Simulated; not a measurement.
HfBe2: the effect of functional

The system is HfBe2.

```
Hf Be
1.0
     3.77950    0.00000    0.00000
    -1.88975    3.27314    0.00000
     0.00000    0.00000    3.16996
Hf Be
1 2
Cartesian
  0.0000 0.0000 0.0000
  1.8898 1.0910 1.5850
  0.0000 2.1821 1.5850
```

The cell comes from a database or a generator and needn't be the stable form of this composition.

Alike in all runs:

* Program: an electronic-structure code
* Task: band structure
* Potentials or basis: all-electron LAPW, scalar-relativistic
* Cutoff: 192 eV (chosen from the basis error)
* Basis error allowed: 0.002 eV/atom
* k mesh: 8 × 8 × 8
* Occupations: fermi-dirac, width 0.05 eV
* Spin: no spin polarisation

| functional | pressure (GPa) |
| --- | --- |
| PBEsol | ? |
| LDA | -6.1 |
| r2SCAN | -0.1 |

Problem. What does the run with functional PBEsol give?

Solution. Pressure -2.4 GPa.

Wall times with 3 atoms in the input: LDA band structure, 8.7 s; PBEsol band structure, 9.6 s; r2SCAN band structure, 12 s. They ran on 2 threads of Arm Neoverse V1. This isn't a like-for-like benchmark. The hosts were shared, so the times are rough. The program was a development build.
